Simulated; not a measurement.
Crystal: TaCuN2.

```
Ta Cu N
1.0
     1.56800    0.90529    5.81267
    -1.56800    0.90529    5.81267
     0.00000   -1.81057    5.81267
Ta Cu N
1 1 2
Direct
  0.50000 0.50000 0.50000
  0.00000 0.00000 0.00000
  0.88100 0.88100 0.88100
  0.11900 0.11900 0.11900
```

Base run:

- Program: an electronic-structure code
- Functional: PBE0
- Potentials or basis: built-in PAW
- Cutoff: 420 eV
- Density cutoff: 1680 eV
- k mesh: 8 × 8 × 8
- Occupations: fermi-dirac, width 0.05 eV
- Spin: no spin polarisation

Its results: band gap on the k mesh 2.74 eV, indirect (least direct gap 3.29 eV); largest force 6.611 eV/Å.

Task: The run is repeated on the same cell with these changes: functional from PBE0 to HSE06. What comes out?

Result: Band gap on the k mesh 2.06 eV, indirect (least direct gap 2.60 eV); largest force 6.569 eV/Å.

Caveats: spin-orbit coupling is left out, which moves the levels of the heavy elements; the PAW data sets come from PBE, with cores solved anew for the run's functional, which leaves a small shift of forces and pressure; forces of over 1 eV/Å show positions far from the minimum, so gaps and moduli don't describe the material at rest.

A k mesh can miss the band edges.

Not every run made on this cell is shown here.

Wall time of the runs with 4 atoms in the input: HSE06 band structure, 3.5 min; PBE0 band structure, 3.7 min. They ran on one NVIDIA H100 GPU, with 2 threads of AMD EPYC 7R13 (Zen 3). Each time covers all that its run computed. The hosts were shared with other jobs. The program was a development build.
